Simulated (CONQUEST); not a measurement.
# In2Au (Fm-3m) in CONQUEST: equation of state

Aim: energy against volume of In2Au in PBEsol, for its equilibrium volume and stiffness.

Everything below comes from runs of CONQUEST 1.3. Logs are shortened: lines on timing, memory, paths and dates and some standing lists are left out, and cuts for length are marked.

## Step 1: The crystal as given

It takes space group Fm-3m (No. 225, cubic). Conventional cell: a = 6.502 Å, b = 6.502 Å, c = 6.502 Å, α = 90.00°, β = 90.00°, γ = 90.00°. Au (site symmetry m-3m) has 8 In at 2.82 Å as nearest neighbours. In (site symmetry -43m) has 4 Au at 2.82 Å as nearest neighbours.

## Step 2: Equation of state, PBEsol, 21.53 Å³/atom (volume scaled by 0.94)

The input, Conquest_input:

```
IO.Title In2Au
IO.Coordinates coords.dat
IO.FractionalAtomicCoords T
IO.Iprint 2
IO.Iprint_init 1
General.NumberOfSpecies 2
General.PseudopotentialType hamann
AtomMove.TypeOfRun static
AtomMove.FullStress T
Grid.PointsAlongX 48
Grid.PointsAlongY 48
Grid.PointsAlongZ 64
DM.SolutionMethod diagon
Diag.MPMesh T
Diag.GammaCentred T
Diag.MPMeshX 6
Diag.MPMeshY 6
Diag.MPMeshZ 4
Diag.kT 0.00183747
minE.SCTolerance 1e-6
SC.MaxIters 100
IO.AtomChargeOutput T
%block ChemicalSpeciesLabel
1 196.970 Au
2 114.820 In
%endblock
```

The input, coords.dat:

```
    8.5108601096     0.0000000000     0.0000000000
    0.0000000000     8.5108601096     0.0000000000
    0.0000000000     0.0000000000    12.0361737952
6
  0.0000000000   0.0000000000   0.0000000000 1 T T T
  0.5000000000   0.5000000000   0.5000000000 1 T T T
  0.0000000000   0.5000000000   0.2500000000 2 T T T
  0.5000000000   0.0000000000   0.7500000000 2 T T T
  0.0000000000   0.5000000000   0.7500000000 2 T T T
  0.5000000000   0.0000000000   0.2500000000 2 T T T
```

Potentials or basis: PseudoDojo NC PBEsol, DZP, grid of 48 × 48 × 64 points.

Started as:

```console
OMP_NUM_THREADS=1 Conquest
```

Standard output:

```text
Simulation cell dimensions:     8.5109 a0 x     8.5109 a0 x    12.0362 a0

      Atomic coordinates (a0)
         Atom         X         Y         Z  Species
            1    0.0000    0.0000    0.0000        1
            2    4.2554    4.2554    6.0181        1
            3    0.0000    4.2554    3.0090        2
            4    4.2554    0.0000    9.0271        2
            5    0.0000    4.2554    9.0271        2
            6    4.2554    0.0000    3.0090        2

         Monkhorst-Pack mesh:   6 x   6 x   4 gamma-centred
        This calculation includes non-local pseudopotentials,
         with a maximum core radius of      8.31263461

    Job title: In2Au
    Job to be run: static calculation

[... 5 lines left out ...]
      Using Fermi-Dirac smearing

    Integration grid size:     48 x   48 x   64

    Integration grid spacing:  0.177 a0 x 0.177 a0 x 0.188 a0

    Number of species:  2
    --------------------------------------------------------
    |   #  mass (au)  Charge (e)  SF Rad (a0)  NSF  Label  |
    --------------------------------------------------------
    |   1    196.970      19.000        7.335   19  Au     |
    |   2    114.820      13.000        8.651   18  In     |
    --------------------------------------------------------
          SCF tolerance:                 0.00000100
          SCF iterations:               100

    LibXC version:  6. 2. 2
    Using the GGA functional Perdew, Burke & Ernzerhof SOL
    Using the GGA functional Perdew, Burke & Ernzerhof SOL

           radial cut-off to be used is taken to be max PAO cut-off radius for this species:    7.030739

           greatest ang. mom. for making density from PAOs:  2

           radial cut-off to be used is taken to be max PAO cut-off radius for this species:    8.312635

           greatest ang. mom. for making density from PAOs:  2
    Minimum blocs/proc is     2304. Maximum blocs/proc is     2304
    set_atom_dens: In set_atomic_density, electrons :      90.000000000000
 matrix_size & matrix_size_padH =          110         110

    Screened ion int: energy:    -434.551676150423 Ha

    new_SC_potl: Starting.  Tolerance:  0.10000E-05

    PulayMixSC: Starting Pulay mixing, A_up =  0.500 A_dn =  0.500
    PulayMixSC: Spin non-polarised calculation.
          Harris-Foulkes Energy            :      -560.086025753494596 Ha
          GroundState Energy (E-(1/2)TS)   :      -560.086363109706099 Ha
          Free Energy (E-TS)               :      -560.086700465917602 Ha
          DFT Total Energy                 :      -559.886822682085722 Ha
          Total number of electrons        :        89.999999999999545
    PulayMixSC: Pulay iteration     1 residual:              0.23507E-02
          Harris-Foulkes Energy            :      -560.034676383294709 Ha
          GroundState Energy (E-(1/2)TS)   :      -560.034924015748174 Ha
          Free Energy (E-TS)               :      -560.035171648201640 Ha
          DFT Total Energy                 :      -559.971342344177970 Ha
          Total number of electrons        :        90.000067102309160
    PulayMixSC: Pulay iteration     2 residual:              0.93671E-03
          Harris-Foulkes Energy            :      -560.013504873026250 Ha
          GroundState Energy (E-(1/2)TS)   :      -560.013785750229772 Ha
          Free Energy (E-TS)               :      -560.014066627433181 Ha
          DFT Total Energy                 :      -560.011143619791824 Ha
          Total number of electrons        :        90.000092999577717
    PulayMixSC: Pulay iteration     3 residual:              0.34177E-03
          Harris-Foulkes Energy            :      -560.012620937827251 Ha
          GroundState Energy (E-(1/2)TS)   :      -560.012881739683621 Ha
          Free Energy (E-TS)               :      -560.013142541540105 Ha
          DFT Total Energy                 :      -560.012557468178329 Ha
          Total number of electrons        :        90.000119001895285
    PulayMixSC: Pulay iteration     4 residual:              0.90106E-04
          Harris-Foulkes Energy            :      -560.012592803220969 Ha
          GroundState Energy (E-(1/2)TS)   :      -560.012850643095589 Ha
          Free Energy (E-TS)               :      -560.013108482970324 Ha
          DFT Total Energy                 :      -560.012587760493034 Ha
          Total number of electrons        :        90.000132812359567
    PulayMixSC: Pulay iteration     5 residual:              0.11223E-04
          Harris-Foulkes Energy            :      -560.012589979646236 Ha
          GroundState Energy (E-(1/2)TS)   :      -560.012848603947077 Ha
          Free Energy (E-TS)               :      -560.013107228247918 Ha
          DFT Total Energy                 :      -560.012589401073228 Ha
          Total number of electrons        :        90.000133043245796
    PulayMixSC: Pulay iteration     6 residual:              0.30982E-05
          Harris-Foulkes Energy            :      -560.012589854698376 Ha
          GroundState Energy (E-(1/2)TS)   :      -560.012848319501359 Ha
          Free Energy (E-TS)               :      -560.013106784304227 Ha
          DFT Total Energy                 :      -560.012589853902455 Ha
          Total number of electrons        :        90.000134317748049
    PulayMixSC: Pulay iteration     7 residual:              0.16956E-06
    PulayMixSC: Reached SCF tolerance of  0.16956E-06 after      7 iterations
      | Number of electrons      =        90.000134
      |* band energy as 2Tr[K.H] =       -83.445851751289112 Ha
      |  screened ion-ion energy =      -434.551676150423020 Ha
      |  Ha correction           =         4.102251806607278 Ha
      |  XC correction           =       -46.117308571805196 Ha
      | GS Energy as E-(1/2)TS   =      -560.012848319501359 Ha
      | Free Energy as E-TS      =      -560.013106784304227 Ha
      |* Harris-Foulkes energy   =      -560.012589854698376 Ha
      |* DFT total energy        =      -560.012589853902455 Ha
      |  estimated accuracy      =        -0.000000000795922 Ha

    force: Forces on atoms (Ha/a0)
    force:  Atom   X              Y              Z
    force:     1  -0.0000000000   0.0000000000   0.0000000000
    force:     2  -0.0000000000   0.0000000000  -0.0000000000
    force:     3   0.0000000000   0.0000000000   0.0000000000
    force:     4  -0.0000000000   0.0000000000  -0.0000000000
    force:     5   0.0000000000   0.0000000000  -0.0000000000
    force:     6  -0.0000000000   0.0000000000   0.0000000000

    force: Maximum force :        0.00000000(Ha/a0) on atom         5 in z direction
    force: Force Residual:        0.00000000 Ha/a0
    force: Total stress:         -9.08687167     0.00000000     0.00000000 GPa
                            -0.00000000    -9.08687168    -0.00000000
                             0.00000000    -0.00000000    -8.10577199
    force: Average pressure:      8.75983845 GPa

    force: Finished force
    get_E_and_F: Change in energy during last step of electronic optimisation:  0.12495E-06

    BIBLIOGRAPHY: Please consider citing the following references in the conquest.bib file

    CONQUEST:         Bowler2002pt, Miyazaki2004, Nakata2020
    Basis:            Bowler2019
    DM:               Bowler:2006xr
    Pseudopotentials: Hamann2013, Bowler2019
    XC references from LibXC:
```

It took 1.8 min on 1 thread of Intel Xeon 6975P-C (Granite Rapids), shared host; peak memory 1.7 GiB.

What came out:

- Free energy: -15238.7330 eV
- Pressure: 8.8 GPa
- Band gap on the k mesh: none (metal or under the smearing width)
- Mulliken charges: Au -0.77; In +0.38 e

Caveat: Mulliken charges move with the basis; the basis of atomic orbitals isn't converged, which shifts pressures, moduli and gaps; the run breaks the cell's symmetry a little.

## Step 3: Equation of state, PBEsol, 21.99 Å³/atom (volume scaled by 0.96)

Conquest_input is that of step 2.

Edit coords.dat of step 2 so:

```diff
@@ -1,4 +1,4 @@
-    8.5108601096     0.0000000000     0.0000000000
-    0.0000000000     8.5108601096     0.0000000000
-    0.0000000000     0.0000000000    12.0361737952
+    8.5707977189     0.0000000000     0.0000000000
+    0.0000000000     8.5707977189     0.0000000000
+    0.0000000000     0.0000000000    12.1209383752
 6
```

Potentials or basis: PseudoDojo NC PBEsol, DZP, grid of 48 × 48 × 64 points.

Started as:

```console
OMP_NUM_THREADS=1 Conquest
```

It took 96 s on 1 thread of Intel Xeon 6975P-C (Granite Rapids), shared host; peak memory 1.6 GiB.

Results (log left out):

| Quantity | Value |
| --- | --- |
| Free energy | -15238.8599 eV |
| Pressure | 6.3 GPa |
| Band gap on the k mesh | none (metal or under the smearing width) |
| Mulliken charges | Au -0.74; In +0.37 e |

Caveat: Mulliken charges move with the basis; the basis of atomic orbitals isn't converged, which shifts pressures, moduli and gaps; the run breaks the cell's symmetry a little.

## Step 4: Equation of state, PBEsol, 22.45 Å³/atom (volume scaled by 0.98)

Conquest_input is that of step 3.

Edit coords.dat of step 3 so:

```diff
@@ -1,4 +1,4 @@
-    8.5707977189     0.0000000000     0.0000000000
-    0.0000000000     8.5707977189     0.0000000000
-    0.0000000000     0.0000000000    12.1209383752
+    8.6299085367     0.0000000000     0.0000000000
+    0.0000000000     8.6299085367     0.0000000000
+    0.0000000000     0.0000000000    12.2045336952
 6
```

Started as:

```console
OMP_NUM_THREADS=1 Conquest
```

It took 96 s on 1 thread of Intel Xeon 6975P-C (Granite Rapids), shared host; peak memory 1.6 GiB.

It converged, with:

- Free energy: -15238.9519 eV
- Pressure: 4.5 GPa
- Band gap on the k mesh: none (metal or under the smearing width)
- Mulliken charges: Au -0.71; In +0.35 e

Caveat: Mulliken charges move with the basis; the basis of atomic orbitals isn't converged, which shifts pressures, moduli and gaps; the run breaks the cell's symmetry a little.

## Step 5: Equation of state, PBEsol, 22.91 Å³/atom

Conquest_input is that of step 4.

Edit coords.dat of step 4 so:

```diff
@@ -1,4 +1,4 @@
-    8.6299085367     0.0000000000     0.0000000000
-    0.0000000000     8.6299085367     0.0000000000
-    0.0000000000     0.0000000000    12.2045336952
+    8.6882204983     0.0000000000     0.0000000000
+    0.0000000000     8.6882204983     0.0000000000
+    0.0000000000     0.0000000000    12.2869992623
 6
```

Started as:

```console
OMP_NUM_THREADS=1 Conquest
```

Wall time 94 s (1 thread of Intel Xeon 6975P-C (Granite Rapids), shared host); peak memory 1.6 GiB.

It converged, with:

| Item | Value |
| --- | --- |
| Free energy | -15239.0140 eV |
| Pressure | 2.6 GPa |
| Band gap on the k mesh | none (metal or under the smearing width) |
| Mulliken charges | Au -0.68; In +0.34 e |

Caveat: Mulliken charges move with the basis; the basis of atomic orbitals isn't converged, which shifts pressures, moduli and gaps; the run breaks the cell's symmetry a little.

## Step 6: Equation of state, PBEsol, 23.36 Å³/atom (volume scaled by 1.02)

Conquest_input is that of step 5.

Edit coords.dat of step 5 so:

```diff
@@ -1,4 +1,4 @@
-    8.6882204983     0.0000000000     0.0000000000
-    0.0000000000     8.6882204983     0.0000000000
-    0.0000000000     0.0000000000    12.2869992623
+    8.7457600593     0.0000000000     0.0000000000
+    0.0000000000     8.7457600593     0.0000000000
+    0.0000000000     0.0000000000    12.3683724899
 6
```

Potentials or basis: PseudoDojo NC PBEsol, DZP, grid of 48 × 48 × 64 points.

Started as:

```console
OMP_NUM_THREADS=1 Conquest
```

Run time: 94 s. Hardware: 1 thread of Intel Xeon 6975P-C (Granite Rapids), shared host; peak memory 1.6 GiB.

Results (log left out):

| Quantity | Value |
| --- | --- |
| Free energy | -15239.0447 eV |
| Pressure | 1.0 GPa |
| Band gap on the k mesh | none (metal or under the smearing width) |
| Mulliken charges | Au -0.66; In +0.33 e |

Caveat: Mulliken charges move with the basis; the basis of atomic orbitals isn't converged, which shifts pressures, moduli and gaps; the run breaks the cell's symmetry a little.

## Step 7: Equation of state, PBEsol, 23.82 Å³/atom (volume scaled by 1.04)

Conquest_input is that of step 6.

Edit coords.dat of step 6 so:

```diff
@@ -1,4 +1,4 @@
-    8.7457600593     0.0000000000     0.0000000000
-    0.0000000000     8.7457600593     0.0000000000
-    0.0000000000     0.0000000000    12.3683724899
+    8.8025523003     0.0000000000     0.0000000000
+    0.0000000000     8.8025523003     0.0000000000
+    0.0000000000     0.0000000000    12.4486888473
 6
```

Started as:

```console
OMP_NUM_THREADS=1 Conquest
```

It took 91 s on 1 thread of Intel Xeon 6975P-C (Granite Rapids), shared host; peak memory 1.5 GiB.

Results (log left out):

```yaml
Free_energy: -15239.0514 eV
Pressure: -0.1 GPa
Band_gap_on_the_k_mesh: none (metal or under the smearing width)
Mulliken_charges: Au -0.63; In +0.32 e
```

Caveat: Mulliken charges move with the basis; the basis of atomic orbitals isn't converged, which shifts pressures, moduli and gaps; the run breaks the cell's symmetry a little.

## Step 8: Equation of state, PBEsol, 24.28 Å³/atom (volume scaled by 1.06)

Conquest_input is that of step 7.

Edit coords.dat of step 7 so:

```diff
@@ -1,4 +1,4 @@
-    8.8025523003     0.0000000000     0.0000000000
-    0.0000000000     8.8025523003     0.0000000000
-    0.0000000000     0.0000000000    12.4486888473
+    8.8586210241     0.0000000000     0.0000000000
+    0.0000000000     8.8586210241     0.0000000000
+    0.0000000000     0.0000000000    12.5279819970
 6
```

Started as:

```console
OMP_NUM_THREADS=1 Conquest
```

It took 90 s on 1 thread of Intel Xeon 6975P-C (Granite Rapids), shared host; peak memory 1.4 GiB.

Results (log left out):

```yaml
Free_energy: -15239.0380 eV
Pressure: -1.6 GPa
Band_gap_on_the_k_mesh: none (metal or under the smearing width)
Mulliken_charges: Au -0.61; In +0.31 e
```

Caveat: Mulliken charges move with the basis; the basis of atomic orbitals isn't converged, which shifts pressures, moduli and gaps; the run breaks the cell's symmetry a little.

## Step 9: Equation of state, PBEsol

Potentials or basis: PseudoDojo NC PBEsol, DZP, grid of 48 × 48 × 64 points.

This step only gathers the single runs of the series.

Results:

- Equilibrium volume: 23.74 Å³/atom
- Bulk modulus: 68 GPa
- Pressure derivative of the bulk modulus: 5.2 (rough: it moves with the points fitted)

Energy against volume, from the lowest point:
| volume (Å³/atom) | energy (meV/atom) |
| --- | --- |
| 21.532 | 53.08 |
| 21.990 | 31.92 |
| 22.448 | 16.59 |
| 22.907 | 6.23 |
| 23.365 | 1.11 |
| 23.823 | 0.00 |
| 24.281 | 2.24 |

Caveat: the DZP basis gives volumes some 2 % larger than converged bases do, and moduli off by several per cent; the basis of atomic orbitals isn't converged, which shifts pressures, moduli and gaps. Zero-point motion and thermal expansion aren't in these numbers.
